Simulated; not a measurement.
# Where the states of Ba$_{2}$HN lie

```xyz
4
Lattice="2.0130 1.1622 6.8310 -2.0130 1.1622 6.8310 0.0000 -2.3244 6.8310" Properties=species:S:1:pos:R:3 pbc="T T T"
Ba    0.0000    0.0000    4.9191
Ba    0.0000    0.0000   15.5739
H     0.0000    0.0000    0.0000
N     0.0000    0.0000   10.2465
```

The cell is a measured one (Crystallography Open Database entry 4030485); the temperature and pressure of the measurement aren't taken into account, and nothing was relaxed.

Spin–orbit coupling is left out, though it moves levels of the heavy atoms by tenths of an eV or more.

Level of theory: DFT, PBEsol, all-electron LAPW, scalar-relativistic.

Settings: a Γ-centred 9×9×9 k mesh, Fermi–Dirac smearing of 0.01 eV, basis error target 1 meV/atom, no spin polarisation.

States per eV and cell, averaged over 0.4 eV, from -12.9 to 3.7 eV, with energies (bin centres) from the valence-band top; empty bins are left out. The partial columns, the largest 5 alone, are projections on Löwdin-orthogonalised atomic shells (those that the program's projection atoms carry: the occupied ones and, for some elements, an empty d or f shell; other empty shells have no column), summed over atoms of an element. Weights on diffuse s and p shells depend on that basis and aren't pure angular character.

```json
{"E (eV)": "-12.8", "total": "1.40", "Ba 5p": "1.32", "N 2p": "0.05", "Ba 6s": "0.01", "H 1s": "0.01", "N 2s": "0.00"}
{"E (eV)": "-12.4", "total": "4.64", "Ba 5p": "4.38", "N 2p": "0.13", "Ba 6s": "0.07", "H 1s": "0.03", "N 2s": "0.02"}
{"E (eV)": "-12.0", "total": "10.19", "Ba 5p": "9.87", "N 2p": "0.15", "Ba 6s": "0.08", "H 1s": "0.04", "N 2s": "0.03"}
{"E (eV)": "-11.6", "total": "8.77", "Ba 5p": "8.69", "N 2p": "0.04", "Ba 6s": "0.02", "H 1s": "0.00", "N 2s": "0.00"}
{"E (eV)": "-10.0", "total": "0.69", "Ba 5p": "0.19", "N 2p": "0.00", "Ba 6s": "0.02", "H 1s": "0.00", "N 2s": "0.46"}
{"E (eV)": "-9.6", "total": "4.31", "Ba 5p": "1.34", "N 2p": "0.00", "Ba 6s": "0.11", "H 1s": "0.01", "N 2s": "2.79"}
{"E (eV)": "-2.8", "total": "2.15", "Ba 5p": "0.09", "N 2p": "0.10", "Ba 6s": "0.54", "H 1s": "1.29", "N 2s": "0.02"}
{"E (eV)": "-2.4", "total": "2.85", "Ba 5p": "0.07", "N 2p": "0.14", "Ba 6s": "0.25", "H 1s": "2.22", "N 2s": "0.01"}
{"E (eV)": "-1.6", "total": "0.03", "Ba 5p": "0.00", "N 2p": "0.02", "Ba 6s": "0.01", "H 1s": "0.00", "N 2s": "0.00"}
{"E (eV)": "-1.2", "total": "0.83", "Ba 5p": "0.01", "N 2p": "0.51", "Ba 6s": "0.19", "H 1s": "0.03", "N 2s": "0.00"}
{"E (eV)": "-0.8", "total": "4.76", "Ba 5p": "0.11", "N 2p": "3.32", "Ba 6s": "0.63", "H 1s": "0.16", "N 2s": "0.01"}
{"E (eV)": "-0.4", "total": "7.94", "Ba 5p": "0.23", "N 2p": "6.37", "Ba 6s": "0.23", "H 1s": "0.17", "N 2s": "0.00"}
{"E (eV)": "0.0", "total": "1.45", "Ba 5p": "0.06", "N 2p": "1.15", "Ba 6s": "0.02", "H 1s": "0.07", "N 2s": "0.00"}
{"E (eV)": "1.2", "total": "0.85", "Ba 5p": "0.00", "N 2p": "0.01", "Ba 6s": "0.05", "H 1s": "0.00", "N 2s": "0.00"}
{"E (eV)": "1.6", "total": "2.42", "Ba 5p": "0.01", "N 2p": "0.05", "Ba 6s": "0.30", "H 1s": "0.01", "N 2s": "0.01"}
{"E (eV)": "2.0", "total": "2.31", "Ba 5p": "0.01", "N 2p": "0.13", "Ba 6s": "0.45", "H 1s": "0.02", "N 2s": "0.02"}
{"E (eV)": "2.4", "total": "3.45", "Ba 5p": "0.03", "N 2p": "0.29", "Ba 6s": "0.64", "H 1s": "0.03", "N 2s": "0.02"}
{"E (eV)": "2.8", "total": "1.64", "Ba 5p": "0.01", "N 2p": "0.07", "Ba 6s": "0.17", "H 1s": "0.01", "N 2s": "0.01"}
{"E (eV)": "3.2", "total": "2.99", "Ba 5p": "0.02", "N 2p": "0.18", "Ba 6s": "0.45", "H 1s": "0.02", "N 2s": "0.02"}
{"E (eV)": "3.6", "total": "1.96", "Ba 5p": "0.01", "N 2p": "0.10", "Ba 6s": "0.21", "H 1s": "0.01", "N 2s": "0.01"}
```

(1) Which of the resolved shells contributes most in the top eV of the valence band?

## Answers

(1) N 2p, with 77 % of all states there; Ba 6s follows with 6 %.

Cost: the run behind this (4 atoms in its input) needed 2 min of wall time on one thread of AMD EPYC 7R43 (Zen 3), with a peak memory of 0.67 GiB. The command was `dft run input.yaml --threads 1 --pin off --max-ram 4096MiB --backend cpu --events-out ev --progress --plain --runs-dir out`. The host was shared with other jobs. The program was a development build.
